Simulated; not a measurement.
# Cu$_{2}$Se: strain and displacement

```yaml
crystal:
  lattice:
    - [0.00000, 2.92000, 2.92000]
    - [2.92000, 0.00000, 2.92000]
    - [2.92000, 2.92000, 0.00000]
  atoms:
    - { symbol: Cu, position: [0.75000, 0.75000, 0.75000] }
    - { symbol: Cu, position: [0.50000, 0.50000, 0.50000] }
    - { symbol: Se, position: [0.00000, 0.00000, 0.00000] }
```

Atoms are numbered in the order listed.

The geometry is COD entry 9008064, unchecked; take it as a test cell. It is an old determination, and later ones may differ.

Method: DFT, LDA, PAW with the program's default frozen-core files, scalar-relativistic.

Sampling and basis: a Γ-centred 12×12×12 k mesh, Fermi–Dirac smearing of 0.05 eV, cutoff 420 eV, no spin polarisation; the PAW files were made with PBE, and the program remakes their frozen cores for this functional.

The unchanged cell is at -10.06 GPa.

In a metal, stresses and small energies carry noise from the k mesh.

x, y and z are the Cartesian axes of the cell as listed; fractional coordinates follow a strain, and an engineering shear is twice the off-diagonal strain component.

(1) One change gave: energy change +0.5 meV/atom; stress change (xx, yy, zz, yz, xz, xy) 0.03, 0.03, 0.03, -0.35, -0.35, -0.35 GPa, compression positive; change of the force on Cu2 (0.025, 0.025, 0.025) eV/Å. Which change was it?
A. equal xy, yz and zx engineering shear strains of +2 %
B. equal xy, yz and zx engineering shear strains of +1 %
C. equal xy, yz and zx engineering shear strains of -2 %
D. equal xy, yz and zx engineering shear strains of -1 %

Results:

(1) B. For equal xy, yz and zx engineering shear strains of -2 %: energy change +2.1 meV/atom; stress change (xx, yy, zz, yz, xz, xy) 0.11, 0.11, 0.11, 0.79, 0.79, 0.79 GPa, compression positive; change of the force on Cu2 (-0.057, -0.057, -0.057) eV/Å. For equal xy, yz and zx engineering shear strains of -1 %: energy change +0.5 meV/atom; stress change (xx, yy, zz, yz, xz, xy) 0.03, 0.03, 0.03, 0.38, 0.38, 0.38 GPa, compression positive; change of the force on Cu2 (-0.027, -0.027, -0.027) eV/Å. For equal xy, yz and zx engineering shear strains of +2 %: energy change +1.8 meV/atom; stress change (xx, yy, zz, yz, xz, xy) 0.10, 0.10, 0.10, -0.68, -0.68, -0.68 GPa, compression positive; change of the force on Cu2 (0.047, 0.047, 0.047) eV/Å.

Timing: 5 timed runs behind this (inputs of 3 atoms) took 14 to 41 s of wall time each (median 15 s), on one thread of Arm Neoverse V2 or Intel Xeon 6975P-C (Granite Rapids). Launch command: `dft run input.yaml --threads 1 --pin off --max-ram 4096MiB --backend cpu --events-out ev --progress --plain --runs-dir out`. The hosts were shared, and the program was a development build.
